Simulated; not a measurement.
# FeSe₂: the lowest state among those tried

FeSe₂ is taken as a measured crystal structure (space group Pnnm), 6 atoms in the cell. Source: COD entry 9017437; the sample's temperature and pressure aren't taken into account, and it need not be the stable phase.

```xyz
6
Lattice="4.7893 0.0000 0.0000 0.0000 5.7775 0.0000 0.0000 0.0000 3.5795" Properties=species:S:1:pos:R:3 pbc="T T T"
Fe    0.0000    0.0000    0.0000
Fe    2.3946    2.8887    1.7897
Se    1.0225    2.1325    0.0000
Se    3.7668    3.6450    0.0000
Se    3.4172    0.7563    1.7897
Se    1.3721    5.0212    1.7897
```

Site labels below count the atoms in this order, from 1.

The calculation used DFT, PBE, PAW, plane waves, scalar-relativistic.

```json
{
  "Plane-wave cutoff": "420 eV",
  "k-point mesh": "4×4×6 (Γ-centred)",
  "Occupations": "Fermi–Dirac smearing, 0.02 eV"
}
```

Gaps of semilocal functionals run low against measured ones.

“Lowest” means lowest among the runs made in this cell.

Problem. Which state comes out lowest among 14 converged runs with various starts and settings? Give the order, the site moments and the gap.

Solution. Non-magnetic, a gap of 0.48 eV on the k-mesh.

Problem. Which atoms feel the largest force in the lowest state, and how large is it?

Solution. Se3, Se4, Se5, Se6: 0.25 eV/Å.

Timing: the run behind this (6 atoms in its input) took 19 s on 2 threads (processor not recorded). The program was a development build.
